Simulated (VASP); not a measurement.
Set up this calculation in VASP 6.6.1, as the native input.

```yaml
Task: relaxation of cell and atoms
Functional: LDA
Potentials_or_basis: VASP PAW LDA potentials, release 64 (Cu, Cl)
Cutoff: 600 eV
k_mesh: 12 × 12 × 12
Occupations: gaussian, width 0.02 eV
Spin: no spin polarisation
Further_INCAR_settings: ALGO = Normal; EDIFF = 1e-07; IBRION = 2; EDIFFG = -0.005; NSW = 90; ISIF = 3
```

The structure of CuCl lies in POSCAR:

```
CuCl
1.0
    1.9171589900      1.1068722600      3.0685595100
   -1.9171589900      1.1068722600      3.0685595100
    0.0000000000     -2.2137445200      3.0685595100
Cu Cl
1 1
Direct
    0.9872940000      0.9872940000      0.9872940000
    0.2457060000      0.2457060000      0.2457060000
```

The cell is a database's computed one.

These files were run (other wordings do the same):

INCAR

```
SYSTEM = CuCl
ALGO = Normal
EDIFF = 1E-7
EDIFFG = -0.005
ENCUT = 600
IBRION = 2
ISIF = 3
ISMEAR = 0
LASPH = .TRUE.
LCHARG = .FALSE.
LREAL = .FALSE.
LWAVE = .FALSE.
NELM = 60
NSW = 90
PREC = Accurate
SIGMA = 0.02
```

KPOINTS

```
k-points
0
G
  12 12 12
  0 0 0
```

Potentials or basis: VASP PAW LDA potentials, release 64 (Cu, Cl).

Launch:

```bash
$ cat potpaw_LDA.64/Cu/POTCAR potpaw_LDA.64/Cl/POTCAR > POTCAR
$ mpirun -np 1 vasp_std > vasp.out
```

Results of the run:

```
Relaxed volume                         : 17.73 Å³/atom
Relaxed cell                           : a = 3.690 Å, b = 3.690 Å, c = 3.690 Å, α = 59.92°, β = 59.92°, γ = 59.92°
Space group after relaxing (to 0.05 Å) : F-43m (No. 216)
Energy gained by relaxing              : 36.0 meV/atom
Ionic steps                            : 14
Pressure after relaxing                : 0.0 GPa
Band gap on the k mesh                 : 0.65 eV, direct
```

Wall time 6.5 min on 1 thread of Intel(R) Xeon(R) 6975P-C (Granite Rapids), on a shared host, peak memory 0.26 GiB.
